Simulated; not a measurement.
Input and command of a calculation (plane waves; scalar-relativistic PAW potentials unless the input names others):

```yaml
crystal:
  lattice:
    - [0.0, 4.2206406, 4.2206406]
    - [4.2206406, 0.0, 4.2206406]
    - [4.2206406, 4.2206406, 0.0]
  atoms:
    - { symbol: Zr, position: [0.0, 0.0, 0.0] }
    - { symbol: "N", position: [0.5, 0.5, 0.5] }
basis:
  ecutwfc: 420
kpoints:
  mp_grid: { grid: [16, 16, 16] }
hamiltonian:
  xc: lda
scf:
  occupations: { method: fermi_dirac, width: 0.15 }
  max_iter: 75
output:
  forces: true
  eigenvalues: true
  stress: true
```

```bash
dft run input.yaml --threads 1 --pin off --max-ram 3072MiB --backend cpu --events-out ev --progress --plain --runs-dir out
```

Abridged log:
```
band count auto-derived: 14, from the close of a first SCF at 13 (N_el = 17.0; filled up to band 9; 13 by the electrons, moments and atoms)
Pseudopotentials: kind: paw
Pseudopotential: Zr, paw, valence charge 12, recommended cutoff 420 eV (normal)
Pseudopotential: N, paw, valence charge 5, recommended cutoff 420 eV (normal)
Functional definition: SPW92
Crystal: 2 atoms, lattice volume = 150.371 Å³
Basis set: ecut = 420 eV, 2891 PW (Γ)
Bands: 13, of which v1, the nominal top of the filled ones, is band 9 counted from 1 (8 counted from 0)
Symmetry: 48 space group operations
Space group: Fm-3m (ITA 225), of the structure as read, at distance tolerance 5.3e-5 Å
k-points: 145 of 4096
Initial density: superposition of atomic densities (neutral atoms: chi_scale 0, normalization atom), corrected by the library's trained network
Initial wavefunctions: pseudopotential atomic-orbital guess
Functional: x = slater, c = lda
SCF iter   1: F=—  HF=-4438.428299 eV  |F-HF|=—  |Δ(HF+E_count)|=         —  Δρ=7.69e-3  dr2=2.72e-1  ethr=1.77e-3  ⟨swp⟩=3.9  Hψ=8098  notcnv=0
SCF iter   2: F=—  HF=-4438.423483 eV  |F-HF|=—  |Δ(HF+E_count)|=   4.82e-3  Δρ=3.61e-3  dr2=3.94e-2  ethr=1.60e-3  ⟨swp⟩=1.0  Hψ=3045  notcnv=0
SCF iter   3: F=—  HF=-4438.421652 eV  |F-HF|=—  |Δ(HF+E_count)|=   1.83e-3  Δρ=1.30e-3  dr2=8.87e-3  ethr=2.32e-4  ⟨swp⟩=1.8  Hψ=1999  notcnv=0
SCF iter   4: F=—  HF=-4438.421412 eV  |F-HF|=—  |Δ(HF+E_count)|=   2.40e-4  Δρ=7.07e-4  dr2=2.29e-3  ethr=5.22e-5  ⟨swp⟩=1.0  Hψ=1886  notcnv=0
SCF iter   5: F=—  HF=-4438.421345 eV  |F-HF|=—  |Δ(HF+E_count)|=   6.68e-5  Δρ=1.46e-4  dr2=1.03e-4  ethr=1.35e-5  ⟨swp⟩=1.0  Hψ=1895  notcnv=0
SCF iter   6: F=—  HF=-4438.421346 eV  |F-HF|=—  |Δ(HF+E_count)|=   1.38e-6  Δρ=1.21e-5  dr2=1.82e-7  ethr=5.88e-10  ⟨swp⟩=4.0  Hψ=9447  notcnv=0
SCF iter   7: F=—  HF=-4438.421346 eV  |F-HF|=—  |Δ(HF+E_count)|=   7.78e-8  Δρ=1.46e-5  dr2=9.72e-7  ethr=5.88e-10  ⟨swp⟩=4.0  Hψ=7580  notcnv=0  recentre
SCF iter   8: F=-4438.421346 eV  HF=-4438.421346 eV  |F-HF|=1.31e-8  |Δ(HF+E_count)|=   6.84e-8  Δρ=1.71e-6  dr2=1.49e-8  ethr=5.88e-10  ⟨swp⟩=2.0  Hψ=7631  notcnv=0
SCF 1, on 13 bands, converged in 8 iterations: F = -4438.421346 eV; the run's SCF on all bands comes behind
The result of the SCF on 13 bands, without a stress, told ahead of the SCF on all bands, whose result is the run's:
SCF converged after 8 iterations
Free energy (F): -4438.421346 eV
Harris-Foulkes:  -4438.421346 eV  (|F-HF|=1.31e-8)
Internal energy: -4437.628138 eV  (E = F + TS)
E sigma→0 (E₀):  -4438.024742 eV
Entropy (-TS):   -0.793209 eV (-396.604 meV/atom)
Fermi energy:    -0.969053 eV
--- Forces (eV/Å), atoms counted from 1 ---
  atom   1  Zr     0.00000000     0.00000000     0.00000000
  atom   2  N      0.00000000     0.00000000     0.00000000
Of that result alone: the bands leave out some 2.510e-2 electrons a cell, over the threshold 1e-3 (by scf.eigensolver.empty_state_threshold): the first level above them, at -0.7237 eV, would hold 3.261e-1 of 2 at k-index 0, k = (0.0000, 0.0000, 0.0000) — in the run's first SCF, on fewer bands than the run's own 14
Bands: 14, of which v1, the nominal top of the filled ones, is band 9 counted from 1 (8 counted from 0)
Initial density: handed on by an earlier stage of this run
SCF iter   1: F=—  HF=-4438.425145 eV  |F-HF|=—  |Δ(HF+E_count)|=         —  Δρ=2.26e-4  dr2=8.30e-5  ethr=5.27e-7  ⟨swp⟩=2.3  Hψ=26306  notcnv=0
automatic band count: the SCF goes on with 19 bands, as 14 were too few: the levels above may hold too much charge
SCF iter   2: F=—  HF=-4438.425143 eV  |F-HF|=—  |Δ(HF+E_count)|=   2.85e-6  Δρ=6.38e-5  dr2=1.54e-5  ethr=4.88e-7  ⟨swp⟩=1.0  Hψ=2755  notcnv=0
SCF iter   3: F=—  HF=-4438.425143 eV  |F-HF|=—  |Δ(HF+E_count)|=   2.08e-8  Δρ=1.68e-5  dr2=1.00e-6  ethr=9.04e-8  ⟨swp⟩=1.0  Hψ=2755  notcnv=0
SCF iter   4: F=-4438.425143 eV  HF=-4438.425143 eV  |F-HF|=5.68e-8  |Δ(HF+E_count)|=  1.28e-10  Δρ=5.52e-6  dr2=7.36e-8  ethr=5.88e-10  ⟨swp⟩=3.8  Hψ=9961  notcnv=0
SCF 2 converged in 4 iterations: F = -4438.425143 eV  dr2 = 7.36e-8
SCF converged after 12 iterations (8 of them on 13 bands)
Free energy (F): -4438.425143 eV
Harris-Foulkes:  -4438.425143 eV  (|F-HF|=5.68e-8)
Internal energy: -4437.615208 eV  (E = F + TS)
E sigma→0 (E₀):  -4438.020175 eV
Entropy (-TS):   -0.809935 eV (-404.967 meV/atom)
Fermi energy:    -0.972662 eV
--- Forces (eV/Å), atoms counted from 1 ---
  atom   1  Zr     0.00000000     0.00000000     0.00000000
  atom   2  N      0.00000000     0.00000000     0.00000000
--- Stress (GPa, compression-positive) ---
       -5.746454       0.000000       0.000000
        0.000000      -5.746454       0.000000
        0.000000       0.000000      -5.746454
  P = ⅓ Tr σ = -5.7465 GPa (-57.465 kbar)
```

The run was meant for a cell not far from equilibrium. What is wrong with this input?

The fault is a lattice typed in bohr (lattice vectors times 1.890). Setting it back cures it. The run converged all the same, with an energy at zero smearing 8.6 eV/atom above the reference's, pressure -5.75 GPa, largest force 0.000 eV/Å, no gap on the mesh, so convergence alone doesn't show that an input is right. A reference run of the cell with lattice vectors 0.0000 2.2335 2.2335; 2.2335 0.0000 2.2335; 2.2335 2.2335 0.0000 Å and the atoms in their places converged, and the end of its own relaxation has pressure 12.00 GPa, largest force 0.000 eV/Å, no gap on the mesh (its cell was held, or driven to that pressure on purpose).

It took 17 s on 1 thread of Intel(R) Xeon(R) 6975P-C (Granite Rapids), with other jobs on the host, peak memory 0.64 GiB.